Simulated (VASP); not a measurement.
# ZrB (Fm-3m) in VASP: further runs, part 2 of 2

VASP 6.6.1.

### 4 Single point, PBE+D3(BJ)

This run uses another cell than the first one, of 12.57 Å³/atom, 0.874 times its volume.

Input file INCAR:

```
ALGO = Fast
EDIFF = 1E-6
ENCUT = 520
GGA = PE
ISIF = 2
ISMEAR = 0
IVDW = 12
LASPH = True
LCHARG = False
LREAL = False
LWAVE = False
NBANDS = 14
NELM = 60
PREC = Accurate
SIGMA = 0.1
```

Input file KPOINTS:

```
k-points
0
Gamma
  6 6 6
```

Input file POSCAR:

```
ZrB
1.0
    0.0000000000      2.3250000000      2.3250000000
    2.3250000000      0.0000000000      2.3250000000
    2.3250000000      2.3250000000      0.0000000000
Zr B
1 1
Direct
    0.0000000000      0.0000000000      0.0000000000
    0.5000000000      0.5000000000      0.5000000000
```

Potentials or basis: VASP PAW PBE potentials, release 64 (Zr_sv, B).

Run with:

```bash
cat potpaw_PBE.64/Zr_sv/POTCAR potpaw_PBE.64/B/POTCAR > POTCAR
mpirun -np 1 vasp_std > vasp.out
```

OUTCAR:

```text
EDIFF = 1E-6
   ENCUT = 520
   GGA = PE
   ISIF = 2
   ISMEAR = 0
   IVDW = 12
   LASPH = True
   LREAL = False
   NELM = 60
   PREC = Accurate
 IVDW          = 12

 ion  position               nearest neighbor table
   1  0.000  0.000  0.000-   2 2.33   2 2.33   2 2.33   2 2.33   2 2.33   2 2.33
   2  0.500  0.500  0.500-   1 2.33   1 2.33   1 2.33   1 2.33   1 2.33   1 2.33

  LATTYP: Found a face centered cubic cell.
 ALAT       =     4.6500000000

  Lattice vectors:

 A1 = (   0.0000000000,   2.3250000000,   2.3250000000)
 A2 = (   2.3250000000,   0.0000000000,   2.3250000000)
 A3 = (   2.3250000000,   2.3250000000,   0.0000000000)

Analysis of symmetry for initial positions (statically):
=====================================================================
 Subroutine PRICEL returns:
 Original cell was already a primitive cell.

 Routine SETGRP: Setting up the symmetry group for a
 face centered cubic supercell.

 Subroutine GETGRP returns: Found 48 space group operations
 (whereof 48 operations were pure point group operations)
 out of a pool of 48 trial point group operations.

The static configuration has the point symmetry O_h .

Analysis of symmetry for dynamics (positions and initial velocities):
=====================================================================
 Subroutine PRICEL returns:
 Original cell was already a primitive cell.

 Routine SETGRP: Setting up the symmetry group for a
 face centered cubic supercell.

 Subroutine GETGRP returns: Found 48 space group operations
 (whereof 48 operations were pure point group operations)
 out of a pool of 48 trial point group operations.

The dynamic configuration has the point symmetry O_h .

 Subroutine INISYM returns: Found 48 space group operations
 (whereof 48 operations are pure point group operations),
 and found     1 'primitive' translations

----------------------------------------------------------------------------------------

                                     Primitive cell

  volume of cell :      25.1362

  direct lattice vectors                    reciprocal lattice vectors
     0.000000000  2.325000000  2.325000000    -0.215053763  0.215053763  0.215053763
     2.325000000  0.000000000  2.325000000     0.215053763 -0.215053763  0.215053763
     2.325000000  2.325000000  0.000000000     0.215053763  0.215053763 -0.215053763

  length of vectors
     3.288046533  3.288046533  3.288046533     0.372484045  0.372484045  0.372484045

  position of ions in fractional coordinates (direct lattice)
     0.000000000  0.000000000  0.000000000
     0.500000000  0.500000000  0.500000000

  ion indices of the primitive-cell ions
   primitive index   ion index
                 1           1
                 2           2

----------------------------------------------------------------------------------------

 KPOINTS: k-points

Automatic generation of k-mesh.
 Grid dimensions read from file:
 generate k-points for:    6    6    6

 Generating k-lattice:

  Cartesian coordinates                     Fractional coordinates (reciprocal lattice)
    -0.035842294  0.035842294  0.035842294     0.166666667  0.000000000  0.000000000
     0.035842294 -0.035842294  0.035842294     0.000000000  0.166666667  0.000000000
     0.035842294  0.035842294 -0.035842294     0.000000000  0.000000000  0.166666667

[... 31 lines left out ...]
   total plane-waves  NPLWV =  13824
   dimension x,y,z NGX =    24 NGY =   24 NGZ =   24
   dimension x,y,z NGXF=    48 NGYF=   48 NGZF=   48
   ions per type =               1   1
   NGX,Y,Z   is equivalent  to a cutoff of  12.13, 12.13, 12.13 a.u.
   NGXF,Y,Z  is equivalent  to a cutoff of  24.27, 24.27, 24.27 a.u.
 SYSTEM =  unknown system
   PREC   = accura    normal or accurate (medium, high low for compatibility)
   ISTART =      0    job   : 0-new  1-cont  2-samecut
   ICHARG =      2    charge: 1-file 2-atom 10-const
   ISPIN  =      1    spin polarized calculation?
   LNONCOLLINEAR =      F non collinear calculations
   LSORBIT =      F    spin-orbit coupling
   LASPH  =      T    aspherical Exc in radial PAW
   ENCUT  =  520.0 eV  38.22 Ry    6.18 a.u.   6.11  6.11  6.11*2*pi/ulx,y,z
   NELM   =     60;   NELMIN=  2; NELMDL= -5     # of ELM steps
   EDIFF  = 0.1E-05   stopping-criterion for ELM
   LREAL  =      F    real-space projection
   EDIFFG = 0.1E-04   stopping-criterion for IOM
   NSW    =      0    number of steps for IOM
   IBRION =     -1    ionic relax: 0-MD 1-quasi-New 2-CG
   NFREE  =      0    steps in history (QN), initial steepest desc. (CG)
   ISIF   =      2    stress and relaxation
   ISYM   =      2    0-nonsym 1-usesym 2-fastsym
   POTIM  = 0.5000    time-step for ionic-motion
   TEBEG  =    0.0;   TEEND  =   0.0 temperature during run
   PSTRESS=    0.0 pullay stress
   NELECT =      15.0000    total number of electrons
   NUPDOWN=      -1.0000    fix difference up-down
   EMIN   =  10.00;   EMAX   =-10.00  energy-range for DOS
   EFERMI =   0.00;   METHOD = LEGACY
   ISMEAR =     0;   SIGMA  =   0.10  broadening in eV -4-tet -1-fermi 0-gaus
   EFERMI_NEDOS =   21; number of points for ismear=-14 and -15
   IALGO  =     68    algorithm
   IMIX   =      4    mixing-type and parameters
     AMIX     =   0.40;   BMIX     =  1.00
     AMIX_MAG =   1.60;   BMIX_MAG =  1.00
  volume/ion in A,a.u.               =      12.57        84.81
  Fermi-wavevector in a.u.,A,eV,Ry     =   1.378285  2.604581 25.846565  1.899669
  Thomas-Fermi vector in A             =   2.503360
   LORBIT       =      0    0 simple, 1 ext, 2 COOP (PROOUT), +10 PAW based schemes
   GGA     = PE    functional components
   LHFCALC =     F    Hartree Fock is set to
   AEXX    =    0.0000 exact exchange contribution
   IVDW    =    12    specifies the selected vdW correction
   LEPSILON=     F    determine dielectric tensor
   LRPA    =     F    only Hartree local field effects (RPA)
 non-spin polarized calculation
 RMM-DIIS sequential band-by-band and
 Gauss-broadening in eV      SIGMA  =   0.10
  energy-cutoff  :      520.00
  volume of cell :       25.14
 maximum number of plane-waves:       700
   NGX = 13   NGY = 13   NGZ = 13

 number of electron      15.0000000 magnetization

 Free energy of the ion-electron system (eV)
  ---------------------------------------------------
  ext. energy  EPLUGINS =         0.00000000
  ---------------------------------------------------
  free energy    TOTEN  =       -15.59506801 eV

  energy without entropy =      -15.58570138  energy(sigma->0) =      -15.59038469

 E-fermi :   8.8398     XC(G=0): -12.2216

 val. band max:        8.8150249362   @ k =   0.5000   0.3333   0.1667
 cond. band min:       9.2851681189   @ k =   0.1667   0.0000   0.0000
 fundamental gap:      0.4701431827
 Fermi energy:         8.8397698369

 k-point     1 :       0.0000    0.0000    0.0000
  band No.  band energies     occupation
      1     -37.7633      2.00000
      2     -15.5030      2.00000
      3     -15.5030      2.00000
      4     -15.5030      2.00000
      5       0.6904      2.00000
      6      10.9417      0.00000
      7      10.9417      0.00000
      8      10.9417      0.00000
      9      12.7185      0.00000
     10      12.7185      0.00000
     11      12.8389      0.00000
     12      12.8389      0.00000
     13      12.8389      0.00000
     14      20.1618      0.00000
[... 241 lines left out ...]
      1     -37.6026      2.00000
      2     -16.2332      2.00000
      3     -15.9702      2.00000
      4     -15.8433      2.00000
      5       3.2082      2.00000
      6       7.8923      2.00000
      7       8.3253      2.00000
      8       8.7770      1.62560
      9      12.9530      0.00000
     10      15.3030      0.00000
     11      15.9604      0.00000
     12      16.8495      0.00000
     13      19.3380      0.00000
     14      24.0337      0.00000

------------------------ aborting loop because EDIFF is reached ----------------------------------------

 Edisp (eV)   -0.90109

 E8    (eV) :    -0.4212

  FORCE on cell =-STRESS in cart. coord.  units (eV):
  Direction    XX          YY          ZZ          XY          YZ          ZX
  --------------------------------------------------------------------------------------
  -------------------------------------------------------------------------------------
  Total       4.54747     4.54747     4.54747    -0.00000     0.00000     0.00000
  in kB     289.85531   289.85531   289.85531    -0.00000     0.00000     0.00000
  external pressure =      289.86 kB  Pullay stress =        0.00 kB

 VOLUME and BASIS-vectors are now :
 -----------------------------------------------------------------------------
  energy-cutoff  :      520.00
  volume of cell :       25.14
      direct lattice vectors                 reciprocal lattice vectors
     0.000000000  2.325000000  2.325000000    -0.215053763  0.215053763  0.215053763
     2.325000000  0.000000000  2.325000000     0.215053763 -0.215053763  0.215053763
     2.325000000  2.325000000  0.000000000     0.215053763  0.215053763 -0.215053763

 POSITION                                       TOTAL-FORCE (eV/Angst)
 -----------------------------------------------------------------------------------
      0.00000      0.00000      0.00000        -0.000000      0.000000      0.000000
      2.32500      2.32500      2.32500         0.000000     -0.000000     -0.000000
 -----------------------------------------------------------------------------------
    total drift:                                0.000000     -0.000000     -0.000000

  FREE ENERGIE OF THE ION-ELECTRON SYSTEM (eV)
  ---------------------------------------------------
  free  energy   TOTEN  =       -16.4961591580 eV

  energy  without entropy=      -16.4867925251  energy(sigma->0) =      -16.49147584
```

stdout:

```text
POSCAR found type information on POSCAR ZrB
 POSCAR found :  2 types and       2 ions
 scaLAPACK will be used
 LDA part: xc-table for (Slater+PW92), standard interpolation
 POSCAR, INCAR and KPOINTS ok, starting setup
 FFT: planning ... GRIDC
 FFT: planning ... GRID_SOFT
 FFT: planning ... GRID
 WAVECAR not read
 entering main loop
```

Run time: 5 s. Hardware: 1 thread of AMD EPYC 9R45 (Zen 5), shared host; peak memory 0.12 GiB.

What came out:

```yaml
Free_energy: -16.4962 eV
Pressure: 29.0 GPa
Band_gap_on_the_k_mesh: none (metal or under the smearing width)
Dispersion_energy_per_atom: -0.451 eV
```

Caveat: the k mesh is coarse (spacing up to 0.39 Å⁻¹), so the values aren't converged; the pressure on the cell as given is tens of GPa; pairwise dispersion overbinds metals, which lowers pressure and volume.

### 5 The runs side by side

| task | cell | k mesh | cutoff (eV) | mesh quality | gap on the mesh (eV) | pressure (GPa) |
| --- | --- | --- | --- | --- | --- | --- |
| single point | Fm-3m, 14.37 Å³/atom | 8 × 8 × 8 | 520 | not flagged | none | -0.1 |
| relaxation of cell and atoms | relaxed | 8 × 8 × 8 | 600 | not flagged | none | -0.1 |
| single point | Fm-3m, 12.57 Å³/atom | 6 × 6 × 6 | 520 | coarse | none | 29.0 |

Alike in all rows: level PBE+D3(BJ); potentials or basis VASP PAW PBE potentials, release 64 (Zr_sv, B); no spin polarisation; smearing gaussian 0.1 eV.

Caveats: some runs use coarse meshes; pairwise dispersion overbinds metals, which lowers pressure and volume; the volume moved by +14 % from the deposited cell, more than functionals usually miss (some runs); the pressure on the cell as given is tens of GPa (some runs).

Total energies depend on the potentials used, so only differences within one code and one set of settings carry meaning.
